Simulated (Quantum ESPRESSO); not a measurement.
# SiO2 (Cristobalite) (P4_12_12) in Quantum ESPRESSO: single point with PBE+D3

Aim: the single point of SiO2 (Cristobalite) with PBE+D3.

Program: Quantum ESPRESSO 7.5. These are calculated values, not measurements. Logs are shortened: lines on timing, memory, paths and dates and some standing lists are left out, and cuts for length are marked.

## Step 1: The undisturbed crystal

The structure is tetragonal, space group P4_12_12 (No. 92). The conventional cell has a = 4.982 Å, b = 4.982 Å, c = 6.963 Å, α = 90.00°, β = 90.00°, γ = 90.00°. Si (site symmetry 2) has 4 O at 1.60 to 1.61 Å as nearest neighbours. O (site symmetry 1) is surrounded by 2 Si at 1.60 to 1.61 Å.

## Step 2: Single point, PBE+D3 (atoms moved at random, drawn with an rms of 0.02 Å)

run.py

```python
import numpy as np
from ase.calculators.espresso import Espresso, EspressoProfile
from ase.io import read

atoms = read('POSCAR')

input_data = {
    'control': {'calculation': 'scf', 'prefix': 'pwscf', 'outdir': './tmp', 'tprnfor': True, 'tstress': True, 'disk_io': 'nowf'},
    'system': {'ecutwfc': 55.0, 'ecutrho': 440.0, 'nbnd': 43, 'occupations': 'smearing', 'smearing': 'gaussian', 'degauss': 0.00999582, 'vdw_corr': 'grimme-d3', 'dftd3_version': 3},
    'electrons': {'conv_thr': 2.4e-09, 'electron_maxstep': 120, 'mixing_beta': 0.5},
}
pseudopotentials = {'O': 'O.pbe-n-kjpaw_psl.0.1.UPF', 'Si': 'Si.pbe-n-rrkjus_psl.1.0.0.UPF'}
profile = EspressoProfile(command='pw.x', pseudo_dir='pseudo')
dft = Espresso(profile=profile, input_data=input_data, pseudopotentials=pseudopotentials, kpts=(4, 4, 3), koffset=(0, 0, 0))
atoms.calc = dft

print(f'energy {atoms.get_potential_energy():.8f} eV')
print('forces (eV/A)')
print(np.round(atoms.get_forces(), 6))
print('stress (eV/A^3, Voigt)')
print(np.round(atoms.get_stress(), 8))
print(f'Fermi level {dft.get_fermi_level():.4f} eV')
```

POSCAR

```
SiO2
1.0
    4.9820000000      0.0000000000      0.0000000000
    0.0000000000      4.9820000000      0.0000000000
    0.0000000000      0.0000000000      6.9630000000
Si O
4 8
Direct
    0.7955300000      0.2007500000      0.7486410000
    0.6993720000      0.7034940000      0.4982070000
    0.2033410000      0.7998020000      0.2504130000
    0.2980690000      0.2983360000     -0.0009950000
    0.1029470000      0.2445290000      0.8178660000
    0.2556130000      0.6019120000      0.0710160000
    0.8920760000      0.7650120000      0.3218220000
    0.7362830000      0.3957650000      0.5734240000
    0.6044770000      0.2608640000      0.9284970000
    0.7607110000      0.8946120000      0.6767720000
    0.3927200000      0.7429740000      0.4264060000
    0.2399050000      0.1078720000      0.1799920000
```

Potentials or basis: SSSP 1.3 efficiency PBE.

The run is started by

```
$ OMP_NUM_THREADS=1 python run.py
```

Output:

```text
energy -5175.14636839 eV
forces (eV/A)
[[ 0.658946 -0.353711  0.335152]
 [-0.382929 -0.890527  0.352303]
 [-1.459904  0.367911 -0.940142]
 [-0.031615  0.112865 -0.328262]
 [ 0.162493 -0.229986 -0.141165]
 [ 0.083052  0.578718 -0.122183]
 [ 0.796219  0.140817 -1.005416]
 [-0.365314  0.772788 -1.218083]
 [-0.147748  0.015342  0.567984]
 [ 0.04076   0.240154  0.755691]
 [ 0.778143 -0.380105  1.339718]
 [-0.132103 -0.374266  0.404403]]
stress (eV/A^3, Voigt)
[-0.02670094 -0.02767327 -0.04573435  0.00222102 -0.00265531  0.00145895]
Fermi level 5.7219 eV
```

espresso.pwi:

```text
&CONTROL
   calculation      = 'scf'
   tstress          = .true.
   tprnfor          = .true.
   outdir           = './tmp'
   prefix           = 'pwscf'
   disk_io          = 'nowf'
   pseudo_dir       = 'pseudo'
/
&SYSTEM
   nbnd             = 43
   ecutwfc          = 55.0
   ecutrho          = 440.0
   occupations      = 'smearing'
   degauss          = 0.00999582
   smearing         = 'gaussian'
   vdw_corr         = 'grimme-d3'
   dftd3_version    = 3
   ntyp             = 2
   nat              = 12
   ibrav            = 0
/
&ELECTRONS
   electron_maxstep = 120
   conv_thr         = 2.4e-09
   mixing_beta      = 0.5
/
&IONS
/
&CELL
/
&FCP
/
&RISM
/
ATOMIC_SPECIES
Si 28.085 Si.pbe-n-rrkjus_psl.1.0.0.UPF
O 15.999 O.pbe-n-kjpaw_psl.0.1.UPF

K_POINTS automatic
4 4 3  0 0 0

CELL_PARAMETERS angstrom
4.98200000000000 0.00000000000000 0.00000000000000
0.00000000000000 4.98200000000000 0.00000000000000
0.00000000000000 0.00000000000000 6.96300000000000

ATOMIC_POSITIONS angstrom
Si 3.9633304600 1.0001365000 5.2127872830  
Si 3.4842713040 3.5048071080 3.4690153410  
Si 1.0130448620 3.9846135640 1.7436257190  
Si 1.4849797580 1.4863099520 -0.0069281850  
O 0.5128819540 1.2182434780 5.6948009580  
O 1.2734639660 2.9987255840 0.4944844080  
O 4.4443226320 3.8112897840 2.2408465860  
O 3.6681619060 1.9717012300 3.9927513120  
O 3.0115044140 1.2996244480 6.4651246110  
O 3.7898622020 4.4569569840 4.7123634360  
O 1.9565310400 3.7014964680 2.9690649780  
O 1.1952067100 0.5374183040 1.2532842960
```

espresso.pwo:

```text
This program is part of the open-source Quantum ESPRESSO suite
     for quantum simulation of materials; please cite
         "P. Giannozzi et al., J. Phys.:Condens. Matter 21 395502 (2009);
         "P. Giannozzi et al., J. Phys.:Condens. Matter 29 465901 (2017);
         "P. Giannozzi et al., J. Chem. Phys. 152 154105 (2020);
     in publications or presentations arising from this work. More details at

Warning: card &CELL ignored
Warning: card &FCP ignored
Warning: card &RISM ignored

     file O.pbe-n-kjpaw_psl.0.1.UPF: wavefunction(s)  2P renormalized

     G-vector sticks info
     --------------------
     sticks:   dense  smooth     PW     G-vecs:    dense   smooth      PW
     Sum        3125    1565    437               181835    64307    9773

     Using Slab Decomposition

     bravais-lattice index     =            0
     lattice parameter (alat)  =       9.4146  a.u.
     unit-cell volume          =    1166.2736 (a.u.)^3
     number of atoms/cell      =           12
     number of atomic types    =            2
     number of electrons       =        64.00
     number of Kohn-Sham states=           43
     kinetic-energy cutoff     =      55.0000  Ry
     charge density cutoff     =     440.0000  Ry
     scf convergence threshold =      2.4E-09
     mixing beta               =       0.5000
     number of iterations used =            8  plain     mixing
     Exchange-correlation= SLA  PW   PBX  PBC
                           (   1   4   3   4   0   0   0)

     celldm(1)=   9.414616  celldm(2)=   0.000000  celldm(3)=   0.000000
     celldm(4)=   0.000000  celldm(5)=   0.000000  celldm(6)=   0.000000

     crystal axes: (cart. coord. in units of alat)
               a(1) = (   1.000000   0.000000   0.000000 )
               a(2) = (   0.000000   1.000000   0.000000 )
               a(3) = (   0.000000   0.000000   1.397631 )

     reciprocal axes: (cart. coord. in units 2 pi/alat)
               b(1) = (  1.000000  0.000000  0.000000 )
               b(2) = (  0.000000  1.000000  0.000000 )
               b(3) = (  0.000000  0.000000  0.715496 )

     PseudoPot. # 1 for Si read from file:
     Si.pbe-n-rrkjus_psl.1.0.0.UPF
     Pseudo is Ultrasoft + core correction, Zval =  4.0
     Generated using "atomic" code by A. Dal Corso  v.5.1
     Using radial grid of 1141 points,  6 beta functions with:
                l(1) =   0
                l(2) =   0
                l(3) =   1
                l(4) =   1
                l(5) =   2
                l(6) =   2
     Q(r) pseudized with 0 coefficients

     PseudoPot. # 2 for O  read from file:
     O.pbe-n-kjpaw_psl.0.1.UPF
     Pseudo is Projector augmented-wave + core cor, Zval =  6.0
     Generated using "atomic" code by A. Dal Corso  v.5.0.99 svn rev. 10869
     Shape of augmentation charge: BESSEL
     Using radial grid of 1095 points,  4 beta functions with:
                l(1) =   0
                l(2) =   0
                l(3) =   1
                l(4) =   1
     Q(r) pseudized with 0 coefficients

     atomic species   valence    mass     pseudopotential
     Si                4.00    28.08500     Si( 1.00)
     O                 6.00    15.99900     O ( 1.00)

     No symmetry found

   Cartesian axes

     site n.     atom                  positions (alat units)
         1        Si     tau(   1) = (   0.7955300   0.2007500   1.0463242  )
         2        Si     tau(   2) = (   0.6993720   0.7034940   0.6963098  )
         3        Si     tau(   3) = (   0.2033410   0.7998020   0.3499851  )
[... 33 lines left out ...]
         O          2.029            2.345     20.80    419.81
         O          2.029            2.345     20.80    419.81
         O          2.029            2.345     20.80    419.81
         O          2.029            2.345     20.80    419.81
         O          2.029            2.345     20.80    419.81
         O          2.030            2.345     20.80    419.80
         O          2.029            2.345     20.80    419.81

         Molecular C6 ( Ry / a.u.^6 ) =     10718.22

     number of k points=    26  Gaussian smearing, width (Ry)=  0.0100
                       cart. coord. in units 2pi/alat
        k(    1) = (   0.0000000   0.0000000   0.0000000), wk =   0.0416667
        k(    2) = (   0.0000000   0.0000000   0.2384987), wk =   0.0833333
        k(    3) = (   0.0000000   0.2500000   0.0000000), wk =   0.0833333
        k(    4) = (   0.0000000   0.2500000   0.2384987), wk =   0.0833333
        k(    5) = (   0.0000000  -0.5000000   0.0000000), wk =   0.0416667
        k(    6) = (   0.0000000  -0.5000000   0.2384987), wk =   0.0833333
[... 18 lines left out ...]
        k(   25) = (  -0.5000000   0.2500000  -0.2384987), wk =   0.0833333
        k(   26) = (   0.5000000  -0.2500000  -0.2384987), wk =   0.0833333

     Dense  grid:   181835 G-vectors     FFT dimensions: (  64,  64,  90)

     Smooth grid:    64307 G-vectors     FFT dimensions: (  45,  45,  64)

     Initial potential from superposition of free atoms

     starting charge      63.9978, renormalised to      64.0000
     Starting wfcs are   48 randomized atomic wfcs

     Self-consistent Calculation

     iteration #  1     ecut=    55.00 Ry     beta= 0.50
     Davidson diagonalization with overlap
     ethr =  1.00E-02,  avg # of iterations =  3.3

     total energy              =    -379.37255703 Ry
     estimated scf accuracy    <       3.13686988 Ry
[... 26 lines left out ...]
     total energy              =    -380.36602849 Ry
     estimated scf accuracy    <       0.00223685 Ry

     iteration #  6     ecut=    55.00 Ry     beta= 0.50
     Davidson diagonalization with overlap
     c_bands:  1 eigenvalues not converged
     c_bands:  1 eigenvalues not converged
     ethr =  3.50E-06,  avg # of iterations =  9.3

     total energy              =    -380.36616542 Ry
     estimated scf accuracy    <       0.00032321 Ry

     iteration #  7     ecut=    55.00 Ry     beta= 0.50
     Davidson diagonalization with overlap
     ethr =  5.05E-07,  avg # of iterations =  2.4
[... 25 lines left out ...]
     iteration # 11     ecut=    55.00 Ry     beta= 0.50
     Davidson diagonalization with overlap
     ethr =  2.69E-10,  avg # of iterations =  2.0

     End of self-consistent calculation

          k = 0.0000 0.0000 0.0000 (  7999 PWs)   bands (ev):

   -18.1442 -17.2606 -17.2245 -16.1458 -16.0252 -15.9982 -15.9818 -15.9217
    -8.1779  -6.0801  -6.0586  -4.4874  -4.3309  -4.3234  -3.8402  -3.6563
    -1.6909  -1.6105  -1.5983  -1.0710  -0.9388  -0.6869  -0.4853  -0.4327
    -0.4203   0.0349   0.0544   0.1489   0.7061   1.0626   1.0866   1.3452
     7.0955  10.2004  10.2568  10.5760  10.6145  10.9451  11.3061  12.4441
    12.4827  12.5884  12.7706
[... 111 lines left out ...]
   -17.9305 -17.6449 -16.7717 -16.3782 -16.1224 -16.0343 -16.0087 -15.9212
    -7.6200  -6.9703  -5.1730  -4.6505  -4.2148  -4.1629  -3.9877  -3.8573
    -1.7915  -1.4983  -1.3427  -1.2781  -0.9072  -0.7978  -0.5588  -0.4385
    -0.3948  -0.3319   0.2037   0.4640   0.6210   0.7662   0.8987   1.2069
     8.2037   9.3767  10.5057  10.8389  11.0543  11.2079  11.2639  11.4053
    11.6858  12.2336  12.6493

          k = 0.2500 0.0000-0.2385 (  8015 PWs)   bands (ev):

   -17.9260 -17.6408 -16.8003 -16.3799 -16.1118 -16.0022 -15.9870 -15.9634
    -7.6180  -6.9720  -5.1860  -4.6438  -4.2078  -4.1580  -4.0007  -3.8445
    -1.7838  -1.5199  -1.3635  -1.2356  -0.9226  -0.7931  -0.5752  -0.4639
    -0.3820  -0.3336   0.2021   0.4535   0.6296   0.7772   0.9435   1.1848
     8.2079   9.3796  10.5097  10.8788  11.0532  11.1430  11.2526  11.4485
    11.7020  12.1495  12.6373
[... 48 lines left out ...]
   -17.8063 -17.5606 -16.8461 -16.5475 -16.1139 -16.0505 -16.0219 -15.9652
    -7.3339  -6.7898  -5.3360  -4.9061  -4.1218  -3.9835  -3.9155  -3.8093
    -1.8505  -1.5507  -1.4070  -1.3438  -0.9895  -0.8926  -0.5576  -0.4510
    -0.2720  -0.0885  -0.0424   0.3749   0.4246   0.7111   0.9158   1.1353
     8.6996   9.6558  10.6067  10.9078  11.0514  11.1278  11.2575  11.3738
    11.7976  12.1384  12.4671

          k = 0.2500-0.2500-0.2385 (  8041 PWs)   bands (ev):

   -17.8082 -17.5559 -16.8612 -16.5267 -16.1339 -16.0427 -16.0182 -15.9652
    -7.3346  -6.7866  -5.3470  -4.8961  -4.1240  -3.9804  -3.9390  -3.7871
    -1.8350  -1.5895  -1.4256  -1.2946  -0.9965  -0.8981  -0.5604  -0.4146
    -0.2770  -0.0975  -0.0731   0.3751   0.4349   0.7083   0.9429   1.1157
     8.7017   9.6642  10.5738  10.8989  11.0335  11.1405  11.2554  11.3742
    11.7952  12.2118  12.5352
[... 21 lines left out ...]
   -17.5794 -17.5275 -16.8978 -16.7934 -16.1382 -16.0522 -16.0284 -15.9923
    -6.8332  -6.7943  -5.3655  -5.2710  -3.9750  -3.8753  -3.8424  -3.7632
    -1.8270  -1.7874  -1.3399  -1.2906  -1.0889  -1.0679  -0.6124  -0.4931
    -0.2852  -0.2358   0.2095   0.2493   0.4270   0.4849   1.0055   1.0406
     9.7181   9.7944  10.4881  10.5404  11.0336  11.1025  11.3736  11.4458
    11.7013  11.9009  12.6952

          k = 0.5000-0.2500-0.2385 (  8034 PWs)   bands (ev):

   -17.5809 -17.5258 -16.8893 -16.8044 -16.1253 -16.0638 -16.0270 -15.9926
    -6.8412  -6.7867  -5.3453  -5.2917  -3.9721  -3.8937  -3.8221  -3.7665
    -1.8114  -1.7945  -1.3420  -1.3005  -1.1049  -1.0658  -0.5847  -0.5087
    -0.2667  -0.2290   0.1857   0.2393   0.4484   0.4683   1.0124   1.0424
     9.7263   9.7703  10.5040  10.5670  11.0255  11.0553  11.3728  11.4402
    11.7618  11.8731  12.6647

     the Fermi energy is     5.7219 ev

!    total energy              =    -380.36627567 Ry
     estimated scf accuracy    <          2.2E-09 Ry
     smearing contrib. (-TS)   =      -0.00000000 Ry
     internal energy E=F+TS    =    -380.36627567 Ry

     The total energy is F=E-TS. E is the sum of the following terms:
     one-electron contribution =    -180.41955378 Ry
     hartree contribution      =     122.37009613 Ry
     xc contribution           =     -85.99163243 Ry
     ewald contribution        =    -160.29091098 Ry
     DFT-D3 Dispersion         =      -0.06756774 Ry
     one-center paw contrib.   =     -75.96670687 Ry

     convergence has been achieved in  11 iterations

     Forces acting on atoms (cartesian axes, Ry/au):

     atom    1 type  1   force =     0.02562893   -0.01375718    0.01303534
     atom    2 type  1   force =    -0.01489357   -0.03463600    0.01370242
     atom    3 type  1   force =    -0.05678122    0.01430948   -0.03656571
     atom    4 type  1   force =    -0.00122964    0.00438976   -0.01276735
     atom    5 type  2   force =     0.00631996   -0.00894502   -0.00549045
     atom    6 type  2   force =     0.00323020    0.02250856   -0.00475217
     atom    7 type  2   force =     0.03096799    0.00547692   -0.03910445
     atom    8 type  2   force =    -0.01420847    0.03005668   -0.04737590
     atom    9 type  2   force =    -0.00574648    0.00059669    0.02209105
     atom   10 type  2   force =     0.00158532    0.00934051    0.02939172
     atom   11 type  2   force =     0.03026496   -0.01478375    0.05210674
     atom   12 type  2   force =    -0.00513797   -0.01455665    0.01572876

     Total force =     0.141220     Total SCF correction =     0.000056

     Computing stress (Cartesian axis) and pressure

          total   stress  (Ry/bohr**3)                   (kbar)     P=       53.46
   0.00029081  -0.00001589   0.00002892           42.78       -2.34        4.25
  -0.00001589   0.00030140  -0.00002419           -2.34       44.34       -3.56
   0.00002892  -0.00002419   0.00049811            4.25       -3.56       73.27

=------------------------------------------------------------------------------=
   JOB DONE.
=------------------------------------------------------------------------------=
```

Run time: 2.7 min. Hardware: 1 thread of AMD EPYC 7B13 (Zen 3), shared host; peak memory 0.8 GiB.

Results:

- Free energy: -5175.1468 eV
- Pressure: 5.3 GPa
- Largest force: 1.775 eV/Å
- Band gap on the k mesh: 5.75 eV, direct

Forces on the atoms (eV/Å):
```
Si   0.659 -0.354  0.335
Si  -0.383 -0.891  0.352
Si  -1.460  0.368 -0.940
Si  -0.032  0.113 -0.328
O    0.162 -0.230 -0.141
O    0.083  0.579 -0.122
O    0.796  0.141 -1.005
O   -0.365  0.773 -1.218
O   -0.148  0.015  0.568
O    0.041  0.240  0.756
O    0.778 -0.380  1.340
O   -0.132 -0.374  0.404
```

Stress tensor (GPa, compression positive):
```
 4.28 -0.23  0.43
-0.23  4.43 -0.36
 0.43 -0.36  7.33
```

Levels at points of the mesh, in eV from the valence-band top:
```
             k point  band 29  band 30  band 31  band 32  band 33  band 34  band 35  band 36
  (0.00, 0.00, 0.00)    -0.64    -0.28    -0.26     0.00     5.75     8.86     8.91     9.23
 (0.00, -0.50, 0.00)    -0.68    -0.61    -0.52    -0.44     7.77     7.81     9.27     9.36
(-0.50, -0.50, 0.00)    -0.62    -0.57    -0.55    -0.53     8.77     8.78     8.89     8.93
 (-0.50, 0.00, 0.00)    -0.67    -0.60    -0.47    -0.44     7.76     7.82     9.35     9.35
```

Caveat: the cell was measured hot, at 340 K.
